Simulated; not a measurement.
The system is InAg3.

```xyz
4
Lattice="4.1440 0.0000 0.0000 0.0000 4.1440 0.0000 0.0000 0.0000 4.1440" Properties=species:S:1:pos:R:3 pbc="T T T"
In    0.0000    0.0000    0.0000
Ag    2.0720    2.0720    0.0000
Ag    2.0720    0.0000    2.0720
Ag    0.0000    2.0720    2.0720
```

Base run:

* Program: an electronic-structure code
* Functional: PBEsol
* Potentials or basis: all-electron LAPW, scalar-relativistic
* Cutoff: 216 eV (chosen from the basis error)
* Basis error allowed: 0.002 eV/atom
* k mesh: 7 × 7 × 7
* Occupations: fermi-dirac, width 0.05 eV
* Spin: no spin polarisation

Its results: pressure -0.4 GPa.

**Question.** The run is repeated on the same cell with these changes: functional from PBEsol to LDA. What comes out?

**Answer.** Pressure -4.6 GPa.

LDA binds more tightly than PBEsol, so the same cell stands under less pressure.

Wall-clock times with 4 atoms in the input: LDA band structure, 29 s; PBEsol band structure, 29 s. They ran on 2 threads of Arm Neoverse N1. This isn't a like-for-like benchmark. The hosts were shared, and the program was a development build.
